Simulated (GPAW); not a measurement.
# Pt (Fm-3m) in GPAW: notebook

One crystal, Pt, is run at these levels: PBEsol, PBEsol+D3, PBEsol+D3(BJ), PBEsol+D3(BJ)+ATM; tasks: relaxation of cell and atoms.

Program: GPAW 26.7.0. These are calculated values, not measurements. Logs are shortened: lines on timing, memory, paths and dates and some standing lists are left out, and cuts for length are marked. The log counts tension as positive stress, the text compression.

## Step 1: The crystal as given

Symmetry: Fm-3m, No. 225, cubic system. Conventional cell: a = 3.922 Å, b = 3.922 Å, c = 3.922 Å, α = 90.00°, β = 90.00°, γ = 90.00°. Around Pt (site symmetry m-3m) lie 12 Pt at 2.77 Å.

## Step 2: Relaxation of cell and atoms, PBEsol

run.py

```python
from ase import Atoms
from ase.filters import FrechetCellFilter
from ase.io import write
from ase.optimize import BFGS
from gpaw import GPAW, PW, setup_paths

setup_paths.insert(0, '.')

atoms = Atoms(['Pt'],
              cell=[[0.0, 1.9609, 1.9609],
                    [1.9609, 0.0, 1.9609],
                    [1.9609, 1.9609, 0.0]],
              scaled_positions=[[0.0, 0.0, 0.0]],
              pbc=True)

calc = GPAW(mode=PW(600),
            xc='PBEsol',
            kpts={'size': (12, 12, 12), 'gamma': True},
            occupations={'name': 'fermi-dirac', 'width': 0.05},
            nbands=17,
            convergence={'density': 1e-05, 'forces': 0.0001},
            maxiter=150,
            txt='gpaw.txt')
atoms.calc = calc
opt = BFGS(FrechetCellFilter(atoms), trajectory='relax.traj', logfile='-')
done = opt.run(fmax=0.02, steps=60)
calc.write('gs.gpw')
write('result.traj', atoms)
print('Converged:', done)
print('Cell:', atoms.cell.cellpar().round(4))
print('Volume:', round(atoms.get_volume(), 4))
print(atoms.get_scaled_positions().round(5))
```

Potentials or basis: PAW data sets generated in the run's folder for this functional, pw.

Launch:

```bash
gpaw-setup -f PBEsol Pt
OMP_NUM_THREADS=1 python run.py
```

gpaw.txt:

```text
__  _  _
 | _ |_)|_||  |
 |__||  | ||/\| - 26.7.0

Input parameters:
  mode=PW(ecut=600.0),
  convergence={'density': 1e-05, 'forces': 0.0001},
  kpts=MonkhorstPack(size=(12, 12, 12), gamma=True),
  maxiter=150,
  nbands=17,
  occupations=Occupations(name='fermi-dirac', width=0.05),
  xc=XC(name='PBEsol')

Diagonalizing LCAO Hamiltonian
Converting LCAO to pw mode

       Pt

Atoms  # Å, Bohr magnetons
|   | symbol |        x |        y |        z |    initial magnetic moments |
|---|--------|----------|----------|----------|-----------------------------|
| 0 |     Pt | 0.000000 | 0.000000 | 0.000000 | ( 0.0000,  0.0000,  0.0000) |

Unit cell  # Å
| periodic |        x |        y |        z |  lengths |    angles |
|----------|----------|----------|----------|----------|-----------|
|      yes | 0.000000 | 1.960900 | 1.960900 | 2.773131 | 60.000000 |
|      yes | 1.960900 | 0.000000 | 1.960900 | 2.773131 | 60.000000 |
|      yes | 1.960900 | 1.960900 | 0.000000 | 2.773131 | 60.000000 |

Number of symmetries: 48
Symmetry operations  # r_c * U_cc + t_c -> r_c
|    | kind |            matrix            |
|----|------|------------------------------|
|  0 |  σ   |  1, 0, 0,  1, 0,-1,  1,-1, 0 |
|  1 |  C2  |  1, 0, 0,  1,-1, 0,  1, 0,-1 |
|  2 |  E   |  1, 0, 0,  0, 1, 0,  0, 0, 1 |
|  3 |  σ   |  1, 0, 0,  0, 0, 1,  0, 1, 0 |
|  4 |  C4  |  1, 0,-1,  1, 0, 0,  1,-1, 0 |
|  5 |  S6  |  1, 0,-1,  1,-1, 0,  1, 0, 0 |
|  6 |  σ   |  1, 0,-1,  0, 1,-1,  0, 0,-1 |
|  7 |  C3  |  1, 0,-1,  0, 0,-1,  0, 1,-1 |
|  8 |  S6  |  1,-1, 0,  1, 0, 0,  1, 0,-1 |
|  9 |  C4  |  1,-1, 0,  1, 0,-1,  1, 0, 0 |
| 10 |  C3  |  1,-1, 0,  0,-1, 1,  0,-1, 0 |
| 11 |  σ   |  1,-1, 0,  0,-1, 0,  0,-1, 1 |
| 12 |  σ   |  0, 1, 0,  1, 0, 0,  0, 0, 1 |
| 13 |  C4  |  0, 1, 0,  0, 1,-1, -1, 1, 0 |
| 14 |  C3  |  0, 1, 0,  0, 0, 1,  1, 0, 0 |
| 15 |  S6  |  0, 1, 0, -1, 1, 0,  0, 1,-1 |
| 16 |  C2  |  0, 1,-1,  1, 0,-1,  0, 0,-1 |
[... 17 lines left out ...]
| 34 |  S4  |  0,-1, 0,  0,-1, 1,  1,-1, 0 |
| 35 |  C2  |  0,-1, 0, -1, 0, 0,  0, 0,-1 |
| 36 |  C2  | -1, 1, 0,  0, 1, 0,  0, 1,-1 |
| 37 |  S6  | -1, 1, 0,  0, 1,-1,  0, 1, 0 |
| 38 |  S4  | -1, 1, 0, -1, 0, 1, -1, 0, 0 |
| 39 |  C3  | -1, 1, 0, -1, 0, 0, -1, 0, 1 |
| 40 |  S6  | -1, 0, 1,  0, 0, 1,  0,-1, 1 |
| 41 |  C2  | -1, 0, 1,  0,-1, 1,  0, 0, 1 |
| 42 |  C3  | -1, 0, 1, -1, 1, 0, -1, 0, 0 |
| 43 |  S4  | -1, 0, 1, -1, 0, 0, -1, 1, 0 |
| 44 |  C2  | -1, 0, 0,  0, 0,-1,  0,-1, 0 |
| 45 |  i   | -1, 0, 0,  0,-1, 0,  0, 0,-1 |
| 46 |  σ   | -1, 0, 0, -1, 1, 0, -1, 0, 1 |
| 47 |  C2  | -1, 0, 0, -1, 0, 1, -1, 1, 0 |

BZ-sampling:
  Number of BZ points: 1728
  Number of IBZ points: 72

  Monkhorst-Pack size: [12, 12, 12]
  Monkhorst-Pack shift: [0.041666666666666664, 0.041666666666666664, 0.041666666666666664]

K-points  # in reciprocal-cell coordinates
|     |                                coordinates |     weight |
|-----|--------------------------------------------|------------|
|   0 | ( -0.00000000,  -0.00000000,  -0.00000000) | 0.00057870 |
|   1 | (  0.08333333,   0.08333333,  -0.00000000) | 0.00347222 |
|   2 | (  0.08333333,   0.08333333,   0.08333333) | 0.00462963 |
|   3 | (  0.16666667,   0.08333333,   0.08333333) | 0.00694444 |
|   4 | (  0.16666667,   0.16666667,  -0.00000000) | 0.00347222 |
|   5 | (  0.16666667,   0.16666667,   0.08333333) | 0.01388889 |
|   6 | (  0.16666667,   0.16666667,   0.16666667) | 0.00462963 |
|   7 | (  0.25000000,   0.16666667,   0.08333333) | 0.01388889 |
|   8 | (  0.25000000,   0.16666667,   0.16666667) | 0.01388889 |
|   9 | (  0.25000000,   0.25000000,  -0.00000000) | 0.00347222 |
| ... |                                            |            |
|  71 | (  0.50000000,   0.50000000,   0.50000000) | 0.00231481 |

Plane wave coefficients: 531
Cutoff: 600.0 eV

Spin-components: 1 (collinear spins)
Bands:           17
Projectors:      6
Spin-degeneracy: 2
Datatype:        complex128

Parallelization:
  kpt:    1
  domain: 1
  band:   1

Density:
  Valence electrons: 16.0
  Components: 1
  Grid points: [16 16 16]
  Charge: 0.0  # |e|

Potential:
  Grid points: [16 16 16]

species:
  Pt:
    name:    Platinum
    Z:       78.0
    valence: 16
    core:    62
    charge:  0.0  # [|e|]
    compensation charges:
      type: gauss
      rc: 0.41  # [Å]
      lmax: 2
    cutoffs:
      filter: 2.26  # [Å]
      core: 2.26  # [Å]
    projectors
[... 108 lines left out ...]
| -0.000000 | 0.000000 |  0.005729 |

Forces  # eV/Ang
|       x |        y |       z |
|---------|----------|---------|
| 0.00000 | -0.00000 | 0.00000 |  # Pt   0

Interpolating wave functions to new cell

       Pt

Atoms  # Å, Bohr magnetons
|   | symbol |        x |         y |        z |    initial magnetic moments |
|---|--------|----------|-----------|----------|-----------------------------|
| 0 |     Pt | 0.000000 | -0.000000 | 0.000000 | ( 0.0000,  0.0000,  0.0000) |

Unit cell  # Å
| periodic |        x |         y |         z |  lengths |    angles |
|----------|----------|-----------|-----------|----------|-----------|
|      yes | 0.000000 |  1.958481 |  1.958481 | 2.769711 | 60.000000 |
|      yes | 1.958481 | -0.000000 |  1.958481 | 2.769711 | 60.000000 |
|      yes | 1.958481 |  1.958481 | -0.000000 | 2.769711 | 60.000000 |

Number of symmetries: 48
Symmetry operations  # r_c * U_cc + t_c -> r_c
|    | kind |            matrix            |
|----|------|------------------------------|
|  0 |  σ   |  1, 0, 0,  1, 0,-1,  1,-1, 0 |
|  1 |  C2  |  1, 0, 0,  1,-1, 0,  1, 0,-1 |
|  2 |  E   |  1, 0, 0,  0, 1, 0,  0, 0, 1 |
|  3 |  σ   |  1, 0, 0,  0, 0, 1,  0, 1, 0 |
|  4 |  C4  |  1, 0,-1,  1, 0, 0,  1,-1, 0 |
|  5 |  S6  |  1, 0,-1,  1,-1, 0,  1, 0, 0 |
|  6 |  σ   |  1, 0,-1,  0, 1,-1,  0, 0,-1 |
|  7 |  C3  |  1, 0,-1,  0, 0,-1,  0, 1,-1 |
|  8 |  S6  |  1,-1, 0,  1, 0, 0,  1, 0,-1 |
|  9 |  C4  |  1,-1, 0,  1, 0,-1,  1, 0, 0 |
| 10 |  C3  |  1,-1, 0,  0,-1, 1,  0,-1, 0 |
| 11 |  σ   |  1,-1, 0,  0,-1, 0,  0,-1, 1 |
| 12 |  σ   |  0, 1, 0,  1, 0, 0,  0, 0, 1 |
| 13 |  C4  |  0, 1, 0,  0, 1,-1, -1, 1, 0 |
| 14 |  C3  |  0, 1, 0,  0, 0, 1,  1, 0, 0 |
| 15 |  S6  |  0, 1, 0, -1, 1, 0,  0, 1,-1 |
| 16 |  C2  |  0, 1,-1,  1, 0,-1,  0, 0,-1 |
[... 17 lines left out ...]
| 34 |  S4  |  0,-1, 0,  0,-1, 1,  1,-1, 0 |
| 35 |  C2  |  0,-1, 0, -1, 0, 0,  0, 0,-1 |
| 36 |  C2  | -1, 1, 0,  0, 1, 0,  0, 1,-1 |
| 37 |  S6  | -1, 1, 0,  0, 1,-1,  0, 1, 0 |
| 38 |  S4  | -1, 1, 0, -1, 0, 1, -1, 0, 0 |
| 39 |  C3  | -1, 1, 0, -1, 0, 0, -1, 0, 1 |
| 40 |  S6  | -1, 0, 1,  0, 0, 1,  0,-1, 1 |
| 41 |  C2  | -1, 0, 1,  0,-1, 1,  0, 0, 1 |
| 42 |  C3  | -1, 0, 1, -1, 1, 0, -1, 0, 0 |
| 43 |  S4  | -1, 0, 1, -1, 0, 0, -1, 1, 0 |
| 44 |  C2  | -1, 0, 0,  0, 0,-1,  0,-1, 0 |
| 45 |  i   | -1, 0, 0,  0,-1, 0,  0, 0,-1 |
| 46 |  σ   | -1, 0, 0, -1, 1, 0, -1, 0, 1 |
| 47 |  C2  | -1, 0, 0, -1, 0, 1, -1, 1, 0 |

BZ-sampling:
  Number of BZ points: 1728
  Number of IBZ points: 72

  Monkhorst-Pack size: [12, 12, 12]
  Monkhorst-Pack shift: [0.041666666666666664, 0.041666666666666664, 0.041666666666666664]

K-points  # in reciprocal-cell coordinates
|     |                                coordinates |     weight |
|-----|--------------------------------------------|------------|
|   0 | ( -0.00000000,  -0.00000000,  -0.00000000) | 0.00057870 |
|   1 | (  0.08333333,   0.08333333,  -0.00000000) | 0.00347222 |
|   2 | (  0.08333333,   0.08333333,   0.08333333) | 0.00462963 |
|   3 | (  0.16666667,   0.08333333,   0.08333333) | 0.00694444 |
|   4 | (  0.16666667,   0.16666667,  -0.00000000) | 0.00347222 |
|   5 | (  0.16666667,   0.16666667,   0.08333333) | 0.01388889 |
|   6 | (  0.16666667,   0.16666667,   0.16666667) | 0.00462963 |
|   7 | (  0.25000000,   0.16666667,   0.08333333) | 0.01388889 |
|   8 | (  0.25000000,   0.16666667,   0.16666667) | 0.01388889 |
|   9 | (  0.25000000,   0.25000000,  -0.00000000) | 0.00347222 |
| ... |                                            |            |
|  71 | (  0.50000000,   0.50000000,   0.50000000) | 0.00231481 |

Plane wave coefficients: 531
Cutoff: 600.0 eV

Spin-components: 1 (collinear spins)
Bands:           17
Projectors:      6
Spin-degeneracy: 2
Datatype:        complex128

Parallelization:
  kpt:    1
  domain: 1
  band:   1

Density:
  Valence electrons: 16.0
  Components: 1
  Grid points: [16 16 16]
  Charge: 0.0  # |e|

Potential:
  Grid points: [16 16 16]

species:
  Pt:
    name:    Platinum
    Z:       78.0
    valence: 16
    core:    62
    charge:  0.0  # [|e|]
    compensation charges:
      type: gauss
      rc: 0.41  # [Å]
      lmax: 2
    cutoffs:
      filter: 2.26  # [Å]
      core: 2.26  # [Å]
    projectors
    | kind |    occ | energy [eV] | rcut [Å] |
    |------|--------|-------------|----------|
    |   6s |  1.000 |      -5.666 |    1.307 |
    |   5p |  6.000 |     -56.073 |    1.371 |
    |   6p |  0.000 |      -0.783 |    1.371 |
    |   5d |  9.000 |      -6.179 |    1.307 |
    |    s |        |      21.545 |    1.307 |
    |    d |        |      21.032 |    1.307 |

    Using partial waves for Pt as LCAO basis

Reference energy: -500235.591001  # eV

eigensolver:
[... 26 lines left out ...]
convergence criteria:
- Maximum integral of absolute [dens]ity change: 1e-05 electrons / valence electron
- Maximum change in the atomic [forces] across last 2 cycles: 0.0001 eV/Ang OR
Maximum error relative to the maximum force is below inf
- Maximum [total energy] change in last 3 cyles: 0.0005 eV / valence electron
- Maximum integral of absolute [eigenst]ate change: 4e-08 eV^2 / valence electron
maximum number of iterations: 150

SCF iterations
|iter     | |      energy | eigst |  dens |force |
|---------|-|-------------|-------|-------|------|
|iter:   1| |   -7.303073 | -3.25 |       |      |
|iter:   2| |   -7.302945 | -6.48 | -2.61 |      |
|iter:   3| |   -7.302527c| -5.27 | -2.67 |      |
|iter:   4| |   -7.302544c| -6.40 | -3.53 |      |
|iter:   5| |   -7.302555c| -6.16 | -3.84 |      |
|iter:   6| |   -7.302554c| -7.71c| -4.81 |      |
|iter:   7| |   -7.302554c| -7.92c| -5.12c|      |
|iter:   8| |   -7.302554c| -8.65c| -6.66c|-23.87c|

Converged in 8 steps
Energy contributions relative to reference atoms: (reference = -500235.591001)

Energy contributions:
  Kinetic:          -7.478171
  Coulomb:           5.678708
  Zero:             -0.578654
  External:          0.000000
  Xc:               -4.916718
  Entropy:          -0.015438
  Spinorbit:         0.000000
  ----------------------------
  Free energy:      -7.310273
  Extrapolated:     -7.302554

dipole moment: (-13.411401, -13.411401, -13.411401)  # |e|*Ang

Fermi level: 12.056
Eigenvalues  # (at kpt = [-0.000, -0.000, -0.000])
| band index |      eig [eV] | occ [0-2] |
|------------|---------------|-----------|
|          0 |       -40.538 |     2.000 |
|          1 |       -40.538 |     2.000 |
|          2 |       -40.538 |     2.000 |
|          3 |         1.818 |     2.000 |
|          4 |         8.243 |     2.000 |
|          5 |         8.243 |     2.000 |
[... 9 lines left out ...]
|         15 |        43.897 |     0.000 |
|         16 |        43.897 |     0.000 |

No gap
No difference between direct/indirect transitions

Stress tensor  # eV/Ang^3
|         x |         y |         z |
|-----------|-----------|-----------|
| -0.000775 | -0.000000 |  0.000000 |
| -0.000000 | -0.000775 |  0.000000 |
|  0.000000 |  0.000000 | -0.000775 |

Forces  # eV/Ang
|       x |       y |       z |
|---------|---------|---------|
| 0.00000 | 0.00000 | 0.00000 |  # Pt   0

# Writing to gs.gpw (mode='')
```

It took 23 s on 1 thread of Arm Neoverse V1, shared host; peak memory 0.15 GiB.

Results:

```yaml
Free_energy: -7.3103 eV
Relaxed_volume: 15.02 Å³/atom
Relaxed_cell: a = 2.770 Å, b = 2.770 Å, c = 2.770 Å, α = 60.00°, β = 60.00°, γ = 60.00°
Space_group_after_relaxing_to_0.05_Å: Fm-3m (No. 225)
Energy_gained_by_relaxing: 0.2 meV/atom
Ionic_steps: 2
Pressure_after_relaxing: 0.1 GPa
Band_gap_on_the_k_mesh: none (metal or under the smearing width)
```

Step by step:
```
step  energy change (eV)  largest force (eV/Å)  pressure (GPa)  volume (Å³)
   1              0.0000                0.0000           -0.92        15.08
   2             -0.0002                0.0000            0.12        15.02
```

Final structure:
```
Pt
1.0
     0.00000    1.95848    1.95848
     1.95848    0.00000    1.95848
     1.95848    1.95848    0.00000
Pt
1
Cartesian
  0.0000 0.0000 0.0000
```

Caveat: the real-space grid changes only in steps as the cell moves. The run has no spin-orbit coupling, so splittings on Pt are missing.

(Continued in part 2 of 2.)
